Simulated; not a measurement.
Write the native input for the program that does the following.

```yaml
Task: band structure
Functional: PBEsol
Potentials_or_basis: all-electron LAPW, scalar-relativistic
Cutoff: 207 eV (chosen from the basis error)
Basis_error_allowed: 0.001 eV/atom
k_mesh: 11 × 11 × 11
Occupations: fermi-dirac, width 0.05 eV
Spin: no spin polarisation
```

Pa:

```
Pa
1.0
    -1.96250    1.96250    1.61900
     1.96250   -1.96250    1.61900
     1.96250    1.96250   -1.61900
Pa
1
Direct
  0.00000 0.00000 0.00000
```

These files were run (other wordings do the same):

input.yaml

```yaml
crystal:
  lattice:
    - [-1.9625, 1.9625, 1.619]
    - [1.9625, -1.9625, 1.619]
    - [1.9625, 1.9625, -1.619]
  atoms:
    - { symbol: Pa, position: [0.0, 0.0, 0.0] }
kpoints:
  mp_grid: { grid: [11, 11, 11] }
  band_path:
    path:
      - [0.0, 0.0, 0.0]
      - [0.0, 0.0, 0.5]
      - [-0.5, 0.5, 0.5]
      - [0.0, 0.0, 0.0]
      - [0.4201431133, 0.4201431133, -0.4201431133]
      - [0.25, 0.25, 0.25]
      - [0.0, 0.5, 0.0]
      - [-0.4201431133, 0.5798568867, 0.4201431133]
    npoints: 6
scf:
  occupations: { method: fermi_dirac, width: 0.05 }
hamiltonian:
  xc: pbesol
  pseudopotentials: { kind: all_electron, lapw: { basis_error: 0.001 } }
output:
  forces: true
  stress: true
  eigenvalues: true
```

Potentials or basis: all-electron LAPW, scalar-relativistic.

Command:

```sh
$ dft run input.yaml --threads 2 --pin off --max-ram 6144MiB --backend cpu --events-out ev --progress --plain --runs-dir out
```

It gave:

- Pressure: -6.0 GPa
- Band gap along the path: none (metal or under the smearing width)

Caveat: an open f shell can end in a state above the lowest; spin-orbit coupling is left out, which moves the levels of the heavy elements.

It took 11 s on 2 threads of AMD EPYC 7R43 64-Core Processor (Zen 3) (shared host), peak memory 0.4 GiB.
